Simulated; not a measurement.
# LaTiO3 (Pm-3m): reference runs

How does LaTiO3 come out in PBE? The cell is run as given and disturbed.

Everything below comes from runs of the program. Logs are shortened: lines on timing, memory, paths and dates and some standing lists are left out, and cuts for length are marked.

### 1 The crystal as given

The structure is cubic, space group Pm-3m (No. 221). Conventional cell: a = 3.920 Å, b = 3.920 Å, c = 3.920 Å, α = 90.00°, β = 90.00°, γ = 90.00°. La (site symmetry m-3m) is surrounded by 12 O at 2.77 Å. Around Ti (site symmetry m-3m) lie 6 O at 1.96 Å. Around O (site symmetry 4/mmm) lie 2 Ti at 1.96 Å.

Measurements of this composition are mostly on another form, of space group No. 62.

### 2 Single point, PBE

input.yaml

```yaml
crystal:
  lattice:
    - [3.92, 0.0, 0.0]
    - [0.0, 3.92, 0.0]
    - [0.0, 0.0, 3.92]
  atoms:
    - { symbol: La, position: [0.0, 0.0, 0.0] }
    - { symbol: Ti, position: [0.5, 0.5, 0.5] }
    - { symbol: O, position: [0.5, 0.0, 0.5] }
    - { symbol: O, position: [0.0, 0.5, 0.5] }
    - { symbol: O, position: [0.5, 0.5, 0.0] }
hamiltonian:
  xc: pbe
  pseudopotentials: { kind: paw }
kpoints:
  mp_grid: { grid: [7, 7, 7] }
scf:
  occupations: { method: fermi_dirac, width: 0.05 }
output:
  forces: true
  stress: true
  eigenvalues: true
```

Potentials or basis: built-in PAW.

Run with:

```console
> dft run input.yaml --threads 2 --pin off --max-ram 5120MiB --backend cpu --events-out ev --progress --plain --runs-dir out
```

The log of the run:

```text
Warning: RAYON_NUM_THREADS=2 ignored (pool sized by the plan → 2); use --threads N
Engine: dft, x86_64-unknown-linux-gnu
Pseudopotentials: kind: paw
Pseudopotential: La, paw, valence charge 11, recommended cutoff 420 eV (normal), La.paw
Pseudopotential: Ti, paw, valence charge 12, recommended cutoff 420 eV (normal), Ti.paw
Pseudopotential: O, paw, valence charge 6, recommended cutoff 420 eV (normal), O.paw
Functional definition: PBE
  parameter kappa = 0.804
  parameter beta = 0.06672455060314922
  exchange = pbe_x(kappa = kappa, mu = beta*pi^2/3)
  correlation = pbe_c(beta = beta)
Crystal: 5 atoms, lattice volume = 60.236 Å³
Basis set: ecut = 420 eV, 1189 PW (Γ), exchange–correlation on 54×54×54 points (8 copies of the dense FFT grid, shifted against one another)
Bands: 26, of which v1, the nominal top of the filled ones, is band 21 counted from 1 (20 counted from 0)
Symmetry: 48 space group operations
Space group: Pm-3m (ITA 221), of the structure as read, at distance tolerance 3.9e-5 Å
k-points: 20 of 343
Non-local potential: La, projectors of the file, l = 0: 3, l = 1: 2, l = 2: 2, l = 3: 3
Non-local potential: Ti, projectors of the file, l = 0: 3, l = 1: 2, l = 2: 3, l = 3: 1
Non-local potential: O, projectors of the file, l = 0: 2, l = 1: 2, l = 2: 1
PAW form: soft (Blöchl's): semilocal exchange-correlation on the pseudo side does not see the compensation charge
PAW one-centre angular grid: La, 590 points (default); XC on 64 Gauss nodes
PAW one-centre angular grid: Ti, 590 points (default); XC on 64 Gauss nodes
PAW one-centre angular grid: O, 110 points (default); XC on 64 Gauss nodes
Initial density: superposition of atomic densities (neutral atoms: chi_scale 0, normalization atom), corrected by the library's trained network
Initial wavefunctions: pseudopotential atomic-orbital guess
Functional: x = pbe(κ = 0.804, μ = 0.2195149727645171), c = pbe(β = 0.06672455060314922)
SCF iter   1: F=—  HF=-10460.510342 eV  |F-HF|=—  |Δ(HF+E_count)|=         —  Δρ=5.20e-3  dr2=2.39e-2  ethr=1.77e-3  ⟨swp⟩=4.1  Hψ=2113  notcnv=0
preconditioner: auto → Kerker (q_TF=auto, 2.559 Å⁻¹)  [metal: Δε(μ)=0.073 eV  Ē_g=11.590 eV  σ=0.050 eV  W_gap=0.33  n_scr=18 (ndim 8)  ℏωp=26.6 eV  f_vac=0.000  D(μ)=1.37/eV (n_scr^D=6)]
SCF iter   2: F=—  HF=-10460.506731 eV  |F-HF|=—  |Δ(HF+E_count)|=   3.61e-3  Δρ=1.79e-3  dr2=1.14e-3  ethr=5.82e-5  ⟨swp⟩=2.6  Hψ=1019  notcnv=0
SCF iter   3: F=—  HF=-10460.506559 eV  |F-HF|=—  |Δ(HF+E_count)|=   1.73e-4  Δρ=7.61e-4  dr2=2.72e-4  ethr=2.79e-6  ⟨swp⟩=2.0  Hψ=963  notcnv=0
SCF iter   4: F=—  HF=-10460.506556 eV  |F-HF|=—  |Δ(HF+E_count)|=   2.99e-6  Δρ=2.37e-4  dr2=3.31e-5  ethr=6.65e-7  ⟨swp⟩=2.8  Hψ=953  notcnv=0
SCF iter   5: F=—  HF=-10460.505676 eV  |F-HF|=—  |Δ(HF+E_count)|=   8.80e-4  Δρ=9.13e-5  dr2=4.25e-6  ethr=8.07e-8  ⟨swp⟩=2.0  Hψ=936  notcnv=0
SCF iter   6: F=—  HF=-10460.505675 eV  |F-HF|=—  |Δ(HF+E_count)|=   3.50e-7  Δρ=2.95e-5  dr2=1.03e-6  ethr=1.04e-8  ⟨swp⟩=2.2  Hψ=803  notcnv=0
SCF iter   7: F=-10460.505675 eV  HF=-10460.505675 eV  |F-HF|=1.59e-8  |Δ(HF+E_count)|=   9.15e-9  Δρ=8.27e-6  dr2=4.11e-8  ethr=2.44e-10  ⟨swp⟩=4.2  Hψ=2370  notcnv=0
SCF 1 converged in 7 iterations: F = -10460.505675 eV  dr2 = 4.11e-8
SCF converged after 7 iterations
Free energy (F): -10460.505675 eV
Harris-Foulkes:  -10460.505675 eV  (|F-HF|=1.59e-8)
Internal energy: -10460.493735 eV  (E = F + TS)
E sigma→0 (E₀):  -10460.499705 eV
Entropy (-TS):   -0.011941 eV (-2.388 meV/atom)
Fermi energy:    15.442650 eV
--- Per-component energies (eV) ---
  E_band       = -89.659337
  E_kinetic    = 995.270003
  E_local      = -2044.652167  (includes V_loc(G=0)·N_el)
  E_nonlocal   = 247.996601
  E_hartree    = 805.456329
  E_xc         = -461.342914
  E_vxc        = -556.437563  (∫ρ·V_xc dr)
  E_paw        = -6939.687900  (= ΣΔE_a)
  E_vpaw       = -342.758922  (= ΣTr[D̂ρ^β])
  E_aug_tail   = 0.007399  (compensation charges beyond the density's cutoff)
  E_ewald      = -3063.541085
  E_smearing   = -0.011941  (= −TS)
  E_closure    = -0.000000  (closes the sum)
  Σ components = -10460.505675   (vs F -10460.505675, Δ=0.00e0)
--- Forces (eV/Å), atoms counted from 1 ---
  atom   1  La    -0.00000000     0.00000000     0.00000000
  atom   2  Ti     0.00000000    -0.00000000    -0.00000000
  atom   3  O      0.00000000    -0.00000000     0.00000000
  atom   4  O      0.00000000     0.00000000    -0.00000000
  atom   5  O     -0.00000000    -0.00000000     0.00000000
  max |Σ_I F_I| component: 3.04e-29 eV/Å
--- Stress (GPa, compression-positive) ---
        4.965454       0.000000       0.000000
        0.000000       4.965454       0.000000
       -0.000000       0.000000       4.965454
  P = ⅓ Tr σ = 4.9655 GPa (49.655 kbar)
--- Band table (eV; the first three rows and the last of 20) ---
  k-point 0: bands = ["-42.6735", "-19.0359", "-19.0359", "-19.0359", "-18.5705", "-5.3603", "-4.4794", "-4.4794", "-2.1600", "-2.1600", "-2.1600", "9.3208", "9.3208", "9.3208", "10.3817", "10.3817", "10.3817", "11.6890", "11.6890", "11.6890", "14.6624", "14.6624", "14.6624", "15.2651", "15.2651", "16.4724"]
  k-point 1: bands = ["-42.6732", "-19.0650", "-19.0352", "-19.0352", "-18.5467", "-5.4201", "-4.4854", "-4.4707", "-2.1431", "-2.1431", "-1.9780", "9.0922", "9.2582", "9.2582", "10.1480", "10.1801", "10.1801", "11.1325", "11.5765", "11.5765", "14.7006", "15.0760", "15.0760", "15.5351", "15.6184", "16.5157"]
  k-point 2: bands = ["-42.6726", "-19.1239", "-19.0335", "-19.0335", "-18.4991", "-5.6370", "-4.4512", "-4.3406", "-2.1049", "-2.1049", "-1.6339", "8.5783", "9.0666", "9.0666", "9.7059", "9.8577", "9.8577", "10.1520", "11.3769", "11.3769", "14.7874", "15.8754", "15.8754", "15.9973", "16.2144", "16.6440"]
  k-point 19: bands = ["-42.6692", "-19.1141", "-19.1135", "-19.1135", "-18.4257", "-4.3602", "-4.1964", "-4.1964", "-2.5719", "-2.5719", "-2.4130", "7.6048", "8.4197", "8.4197", "8.5941", "8.7578", "8.7578", "11.4751", "11.4751", "11.5693", "16.2607", "16.2607", "16.3018", "16.5424", "16.6734", "16.6734"]
```

It took 1.3 s on 2 threads of Intel Xeon at 2.70GHz, shared host; peak memory 0.39 GiB.

What came out:

```yaml
Free_energy: -10460.5057 eV
Pressure: 5.0 GPa
Band_gap_on_the_k_mesh: none (metal or under the smearing width)
```

Caveat: the pressure holds a Pulay correction of +0.6 GPa for the finite cutoff; an odd number of electrons without spin polarisation forces a metal; a magnetic or distorted state may lie lower; semilocal functionals often make such compounds metallic where correlation or magnetic order opens a gap, which also shifts bond lengths.

### 3 Single point, PBE (atoms moved at random, drawn with an rms of 0.05 Å)

input.yaml

```yaml
crystal:
  lattice:
    - [3.92, 0.0, 0.0]
    - [0.0, 3.92, 0.0]
    - [0.0, 0.0, 3.92]
  atoms:
    - { symbol: La, position: [0.008918, -0.000968, 0.003598] }
    - { symbol: Ti, position: [0.48824, 0.488219, 0.491543] }
    - { symbol: O, position: [0.487435, -0.011262, 0.499921] }
    - { symbol: O, position: [-0.000953, 0.510538, 0.498035] }
    - { symbol: O, position: [0.490332, 0.503052, 0.006818] }
hamiltonian:
  xc: pbe
  pseudopotentials: { kind: paw }
kpoints:
  mp_grid: { grid: [7, 7, 7] }
scf:
  occupations: { method: fermi_dirac, width: 0.05 }
output:
  forces: true
  stress: true
  eigenvalues: true
```

Potentials or basis: built-in PAW.

Run with:

```console
> dft run input.yaml --threads 2 --pin off --max-ram 5120MiB --backend cpu --events-out ev --progress --plain --runs-dir out
```

Wall time 15 s (2 threads of Intel Xeon at 2.70GHz, shared host); peak memory 0.58 GiB.

Results (log left out):

```yaml
Free_energy: -10460.4205 eV
Pressure: 5.7 GPa
Largest_force: 1.362 eV/Å
Band_gap_on_the_k_mesh: none (metal or under the smearing width)
```

Forces on the atoms (eV/Å):
```
La  -0.117 -0.190 -0.087
Ti   0.743  0.503  1.025
O    0.095  0.492  0.003
O   -0.768 -0.461  0.032
O    0.047 -0.344 -0.973
```

Stress tensor (GPa, compression positive):
```
 5.77  0.04  0.02
 0.04  5.22 -0.03
 0.02 -0.03  6.02
```

Levels at points of the mesh, in eV from the Fermi level:
```
           k point  band 17  band 18  band 19  band 20  band 21  band 22  band 23  band 24
(0.00, 0.00, 0.00)    -5.08    -3.81    -3.81    -3.79    -0.76    -0.75    -0.73    -0.17
```

Caveat: the pressure holds a Pulay correction of +0.6 GPa for the finite cutoff; an odd number of electrons without spin polarisation forces a metal; a magnetic or distorted state may lie lower; semilocal functionals often make such compounds metallic where correlation or magnetic order opens a gap, which also shifts bond lengths.
